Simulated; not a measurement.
input.yaml

```yaml
crystal:
  lattice:
    - [5.1784842734, 0.0, 0.0]
    - [0.0, 3.65162466, 0.0]
    - [-1.1882176588, 0.0, 9.120816197]
  atoms:
    - { symbol: Zr, position: [0.28475845, 0.75, 0.65178673] }
    - { symbol: Zr, position: [0.71524155, 0.25, 0.34821327] }
    - { symbol: S, position: [0.87426438, 0.75, 0.17590559] }
    - { symbol: S, position: [0.12573562, 0.25, 0.82409441] }
    - { symbol: S, position: [0.23786358, 0.25, 0.44720625] }
    - { symbol: S, position: [0.76213642, 0.75, 0.55279375] }
    - { symbol: S, position: [0.52338434, 0.25, 0.82381262] }
    - { symbol: S, position: [0.47661566, 0.75, 0.17618738] }
basis:
  ecutwfc: 420
kpoints:
  mp_grid: { grid: [6, 8, 4] }
hamiltonian:
  xc: pbe
  dispersion: d3bj
scf:
  occupations: { method: gaussian, width: 0.02 }
output:
  forces: true
  stress: true
  eigenvalues: true
relax:
  adjacent_minimum: "off"
  f_tol: 0.01
  max_steps: 40
```

Run as
```bash
dft run input.yaml --threads 2 --pin off --max-ram 5120MiB --backend cpu --events-out ev --progress --plain --runs-dir out
```

Theory: DFT PBE+D3(BJ), scalar-relativistic, plane waves, PAW.

Abridged output (final results; tables in files aren't shown):

```
SCF converged after 5 iterations
Free energy (F): -13792.648807 eV
Harris-Foulkes:  -13792.648807 eV  (|F-HF|=5.47e-9)
Internal energy: -13792.648807 eV  (E = F + TS)
E sigma→0 (E₀):  -13792.648807 eV
Fermi energy:    7.533931 eV
--- Per-component energies (eV) ---
  E_band       = -324.134581
  E_kinetic    = 1308.052710
  E_local      = -3188.230164  (includes V_loc(G=0)·N_el)
  E_nonlocal   = 327.771198
  E_hartree    = 1163.155379
  E_xc         = -908.309383
  E_vxc        = -909.454234  (∫ρ·V_xc dr)
  E_paw        = -9508.398710  (= ΣΔE_a)
  E_vpaw       = -188.586202  (= ΣTr[D̂ρ^β])
  E_aug_tail   = 0.000058  (compensation charges beyond the density's cutoff)
  E_ewald      = -2983.920435
  E_disp       = -2.769459  (pairwise vdW)
  E_smearing   =  0.000000  (= −TS)
--- Forces (eV/Å), atoms counted from 1 ---
  atom   1  Zr     0.00359241     0.00000000    -0.00738580
  atom   2  Zr    -0.00359241     0.00000000     0.00738580
  atom   3  S      0.00280776     0.00000000    -0.00619878
  atom   4  S     -0.00280776     0.00000000     0.00619878
  atom   5  S     -0.00045271     0.00000000    -0.00534637
  atom   6  S      0.00045271     0.00000000     0.00534637
  atom   7  S     -0.00028627     0.00000000     0.00362838
  atom   8  S      0.00028627     0.00000000    -0.00362838
--- Stress (GPa, compression-positive) ---
       -2.198568       0.000000       0.011684
        0.000000      -2.316027       0.000000
        0.011684       0.000000      -1.374449
  P = ⅓ Tr σ = -1.9630 GPa (-19.630 kbar)
--- Band table (eV; the first three rows and the last of 70) ---
  k-point 0: bands = ["-41.6473", "-41.6442", "-19.8108", "-19.7691", "-19.6590", "-19.6481", "-19.5954", "-19.5666", "-7.8570", "-7.6266", "-5.3247", "-4.2674", "-3.0341", "-3.0148", "1.3957", "1.6940", "2.5057", "2.7849", "2.8309", "3.5434", "3.6725", "4.7125", "5.0695", "6.0584", "6.4771", "6.4783", "6.5679", "6.6071", "6.8430", "6.9337", "8.2105", "8.6047", "10.3240", "10.4165", "10.7497", "10.9497", "11.1066", "11.1317"]
  k-point 1: bands = ["-41.6473", "-41.6442", "-19.8108", "-19.7692", "-19.6590", "-19.6481", "-19.5954", "-19.5666", "-7.8275", "-7.6616", "-5.3161", "-4.2674", "-3.0359", "-3.0130", "1.4440", "1.7005", "2.1202", "2.7944", "3.2271", "3.5527", "3.6572", "4.7744", "5.0895", "5.8968", "6.3972", "6.4826", "6.6021", "6.6459", "6.8195", "6.9172", "8.1546", "8.6705", "10.3166", "10.4249", "10.7067", "10.9558", "11.0947", "11.1170"]
  k-point 2: bands = ["-41.6473", "-41.6442", "-19.8107", "-19.7692", "-19.6590", "-19.6481", "-19.5954", "-19.5666", "-7.7705", "-7.7238", "-5.3075", "-4.2674", "-3.0375", "-3.0114", "1.5351", "1.6969", "1.8701", "2.7946", "3.4647", "3.5656", "3.6385", "4.8893", "5.1098", "5.6659", "6.3832", "6.4878", "6.5956", "6.6677", "6.7961", "6.9065", "8.1182", "8.7174", "10.3080", "10.4332", "10.6810", "10.9485", "11.0580", "11.0907"]
  k-point 69: bands = ["-41.6349", "-41.6349", "-19.8708", "-19.8708", "-19.7408", "-19.7408", "-19.5653", "-19.5653", "-7.2894", "-7.2894", "-4.4385", "-4.4385", "-3.5787", "-3.5787", "2.0775", "2.0775", "3.3465", "3.3465", "3.7709", "3.7709", "3.9498", "3.9498", "4.1287", "4.1287", "5.1012", "5.1012", "5.5483", "5.5483", "6.0126", "6.0126", "8.8144", "8.8144", "10.2574", "10.2574", "10.4434", "10.4434", "11.1322", "11.1322"]
--- Relaxed structure (5 steps of the walk, 4 accepted, 0 SCFs on fresh bases) ---
  F+E_penalty+E_count = -13792.64880669 eV   max|allowed force component| = 7.386e-3 eV/Å
  atoms:
    - { symbol: Zr, position: [0.28438146, 0.75, 0.65057709] }
    - { symbol: Zr, position: [0.71561853, 0.25, 0.34942290] }
    - { symbol: S, position: [0.87654379, 0.75, 0.17775801] }
    - { symbol: S, position: [0.12345620, 0.25, 0.82224198] }
    - { symbol: S, position: [0.23759998, 0.25, 0.44610064] }
    - { symbol: S, position: [0.76240001, 0.75, 0.55389935] }
    - { symbol: S, position: [0.52560890, 0.25, 0.82135254] }
    - { symbol: S, position: [0.47439109, 0.75, 0.17864745] }
```

The relaxation met its thresholds.

It took 49 s on 2 threads of Arm Neoverse V2, with other jobs on the host, peak memory 0.64 GiB.